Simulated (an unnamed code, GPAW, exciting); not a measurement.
One calculation of CsI, 3 ways

```
CELL_PARAMETERS angstrom
0.00000 3.90508 3.90508
3.90508 0.00000 3.90508
3.90508 3.90508 0.00000
ATOMIC_POSITIONS crystal
Cs 0.00000 0.00000 0.00000
I 0.50000 0.50000 0.50000
```

The cell comes from a database or a generator and needn't be the stable form of this composition.

Alike in all runs: task single point; functional PBEsol; k mesh 6 × 6 × 6; occupations gaussian, width 0.05 eV; no spin polarisation; no spin-orbit coupling. Pressure is positive in compression and, in plane waves, holds the error of the finite cutoff.

```json
{"program and potentials": "exciting, all-electron LAPW+lo, shipped species files, valence relativity iora*", "plane-wave cutoff (eV)": "-", "notes": "-", "band gap (eV)": "3.79", "pressure (GPa)": "-"}
{"program and potentials": "GPAW, PAW data sets generated for this functional", "plane-wave cutoff (eV)": "600", "notes": "-", "band gap (eV)": "3.79", "pressure (GPa)": "-0.54"}
{"program and potentials": "unnamed code, all-electron LAPW, scalar-relativistic", "plane-wave cutoff (eV)": "-", "notes": "-", "band gap (eV)": "3.79", "pressure (GPa)": "-0.56"}
```

All agree on the band gap. The pressure spans -0.56 (unnamed code, all-electron LAPW, scalar-relativistic) to -0.54 GPa (GPAW, PAW data sets generated for this functional), with all-electron results at -0.56. Spin-orbit coupling, left out here, moves the band edges of heavy atoms.

Differences between rows come from potentials, basis sets and numerical settings, since the functional is the same but for its coding. Runs on potential files found faulty are left out.

Wall time of the runs with 2 atoms in the input: PBEsol single point in the unnamed code, 4 s on one thread of Arm Neoverse V1. The times give a sense of scale. The hosts were shared, so the times are rough. The unnamed code was a development build.
